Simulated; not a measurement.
HfS2 under changes of volume

One of the cells (23.157 Å³/atom); the others are scaled copies at fixed shape and fractional positions:

```
CELL_PARAMETERS angstrom
3.63966 0.00000 0.00000
-1.81983 3.15204 0.00000
0.00000 0.00000 6.05556
ATOMIC_POSITIONS crystal
Hf 0.00000 0.00000 0.00000
S 0.33333 0.66667 0.23605
S 0.66667 0.33333 0.76395
```

The cell is a database's computed one.

| Quantity | Value |
| --- | --- |
| Program | unnamed code |
| Functional | PBE |
| Potentials or basis | all-electron LAPW, scalar-relativistic |
| Cutoff | 255 eV (chosen from the basis error) |
| Basis error allowed | 0.001 eV/atom |
| k mesh | 8 × 8 × 5 |
| Occupations | fermi-dirac, width 0.05 eV |
| Spin | no spin polarisation |

| volume (Å³/atom) | energy over the lowest point (meV/atom) | pressure (GPa) | gap on the mesh (eV) | largest force (eV/Å) |
| --- | --- | --- | --- | --- |
| 21.768 | ? | ? | ? | ? |
| 22.231 | 25.80 | 6.2 | 1.15 | 0.753 |
| 22.694 | 11.14 | 4.0 | 1.18 | 0.477 |
| 23.157 | 2.73 | 1.9 | 1.20 | 0.221 |
| 23.620 | 0.00 | 0.0 | 1.22 | 0.018 |
| 24.084 | 2.40 | -1.7 | 1.24 | 0.240 |
| 24.547 | 9.47 | -3.2 | 1.26 | 0.446 |

Problem. What does the run at 21.768 Å³/atom give?

Solution. Energy over the lowest point 47.37 meV/atom; pressure 8.7 GPa; gap on the mesh 1.12 eV; largest force 1.049 eV/Å.

Worked out: A Birch-Murnaghan fit of order 3 (a polynomial in V^(-2/3)) to the other rows has its minimum at 23.63 Å³/atom with B0 = V·E''(V) = 90 GPa and B' = 4.0 at fixed shape and positions, which overstates the stiffness. It gives 47.37 meV/atom at 21.768 Å³/atom, against the run's 47.37, and -dE/dV = 8.7 GPa, against 8.7. A straight line through the other rows of the gap, of slope 1.08 eV per unit of ln V, extrapolates to 1.13 eV, against the run's 1.12.

Energies are extrapolated to zero smearing.

Caveats: spin-orbit coupling is left out, which moves the levels of the heavy elements; an odd mesh through Γ misses points on the zone boundary, where band edges often lie; this functional lacks dispersion, which binds the layers, so the pressure and a relaxed spacing across them are unreliable; forces of over 1 eV/Å show positions far from the minimum, so gaps and moduli don't describe the material at rest (some runs).

The runs don't all hold the same shells in valence.

Cost: 7 timed runs behind this (PBE single point; inputs of 3 atoms) needed 12 to 13 s of wall time each (median 12 s), on 2 threads of Arm Neoverse V1. Launch command: `dft run input.yaml --threads 2 --pin off --max-ram 6144MiB --backend cpu --events-out ev --progress --plain --runs-dir out`. The hosts were shared, so the times are rough. The program was a development build.
